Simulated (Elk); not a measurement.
Write the native input for Elk 11.2.3 (patched build) that does the following.

| Property | Result |
| --- | --- |
| Task | single point |
| Functional | PBEsol |
| Potentials or basis | APW+lo converged |
| rgkmax | 10 |
| k mesh | 8 × 8 × 4 |
| Occupations | fermi-dirac, width 0.05 eV |
| Spin | no spin polarisation |
| Local orbitals added to the species files | ["Cl d"] |
| tasks | [0, 33, 43, 53] |
| Muffin-tin radii | Cu 2.19, Cl 2.01 bohr |
| gmaxvr | 20 |
| lmaxapw | 10 |
| lmaxo | 10 |
| nrmtscf | 1.5 |
| nxlo | 2 |
| lorbcnd | yes |
| nempty | 8 |
| epspot | 1e-06 |
| epsengy | 1e-05 |
| maxscl | 120 |
| tforce | yes |
| tshift | no |

The system is CuCl.

```
Cu Cl
1.0
     3.91000    0.00000    0.00000
    -1.95500    3.38616    0.00000
     0.00000    0.00000    6.42000
Cu Cl
2 2
Cartesian
  1.9550 1.1287 3.2100
  0.0000 2.2574 0.0000
  1.9550 1.1287 5.6817
  0.0000 2.2574 2.4717
```

The input as run:

elk.in

```
tasks
  0
  33
  43
  53

xctype
  22

rgkmax
  10.0

gmaxvr
  20.0

lmaxapw
  10

lmaxo
  10

nrmtscf
  1.5

nxlo
  2

lorbcnd
  .true.

nempty
  8

epspot
  1e-06

epsengy
  1e-05

maxscl
  120

stype
  3

swidth
  0.001837466

tforce
  .true.

plot3d
  0 0 0
  1 0 0
  0 1 0
  0 0 1
  20 20 33

tshift
  .false.

sppath
  './'

avec
  7.38882914729 0.00000000000 0.00000000000
  -3.69441457364 6.39891374578 0.00000000000
  0.00000000000 0.00000000000 12.13204172010

atoms
  2
  'Cu.in'
  2
  0.6666666667 0.3333333333 0.5000000000   0.000 0.000 0.000
  0.3333333333 0.6666666667 0.0000000000   0.000 0.000 0.000
  'Cl.in'
  2
  0.6666666667 0.3333333333 0.8850000000   0.000 0.000 0.000
  0.3333333333 0.6666666667 0.3850000000   0.000 0.000 0.000

ngridk
  8 8 4
```

Cu.in

```
 'Cu'                                       : spsymb
 'copper'                                   : spname
  -29.0000                                  : spzn
   115837.2717                              : spmass
  0.371391E-06    2.1900    42.9740    500    : rminsp, rmt, rmaxsp, nrmt
  10                                        : nstsp
   1   0   1   2.00000  T                   : nsp, lsp, ksp, occsp, spcore
   2   0   1   2.00000  T
   2   1   1   2.00000  T
   2   1   2   4.00000  T
   3   0   1   2.00000  T
   3   1   1   2.00000  F
   3   1   2   4.00000  F
   3   2   2   4.00000  F
   3   2   3   6.00000  F
   4   0   1   1.00000  F
   1                                        : apword
    0.1500   0  F                           : apwe0, apwdm, apwve
   0                                        : nlx
   5                                        : nlorb
   0   2                                    : lorbl, lorbord
    0.1500   0  F                           : lorbe0, lorbdm, lorbve
    0.1500   1  F
   1   2                                    : lorbl, lorbord
    0.1500   0  F                           : lorbe0, lorbdm, lorbve
    0.1500   1  F
   2   2                                    : lorbl, lorbord
    0.1500   0  F                           : lorbe0, lorbdm, lorbve
    0.1500   1  F
   1   2                                    : lorbl, lorbord
    0.1500   0  F                           : lorbe0, lorbdm, lorbve
   -2.6152   0  T
   2   2                                    : lorbl, lorbord
    0.1500   0  F                           : lorbe0, lorbdm, lorbve
   -0.1918   0  T
```

Cl.in

```
 'Cl'                                       : spsymb
 'chlorine'                                 : spname
  -17.0000                                  : spzn
   64626.86550                              : spmass
  0.485071E-06    2.0100    34.3879    400    : rminsp, rmt, rmaxsp, nrmt
   7                                        : nstsp
   1   0   1   2.00000  T                   : nsp, lsp, ksp, occsp, spcore
   2   0   1   2.00000  T
   2   1   1   2.00000  T
   2   1   2   4.00000  T
   3   0   1   2.00000  F
   3   1   1   2.00000  F
   3   1   2   3.00000  F
   1                                        : apword
    0.1500   0  F                           : apwe0, apwdm, apwve
   0                                        : nlx
  4    : nlorb
   0   2                                    : lorbl, lorbord
    0.1500   0  F                           : lorbe0, lorbdm, lorbve
    0.1500   1  F
   1   2                                    : lorbl, lorbord
    0.1500   0  F                           : lorbe0, lorbdm, lorbve
    0.1500   1  F
   0   2                                    : lorbl, lorbord
    0.1500   0  F                           : lorbe0, lorbdm, lorbve
   -0.7601   0  T
   2   2
    0.3000   0  F
    0.3000   1  F
```

Potentials or basis: APW+lo converged.

The run is started by

```console
$ OMP_NUM_THREADS=4 elk
```

It gave:

```
Largest force          : 0.023 eV/Å
Band gap on the k mesh : 0.34 eV, direct
```

Caveat: forces at this basis size can be off by some per cent; some core charge leaks from the spheres.

Run time: 16 min on 4 threads of Arm Neoverse V2 (shared host), peak memory 0.9 GiB.
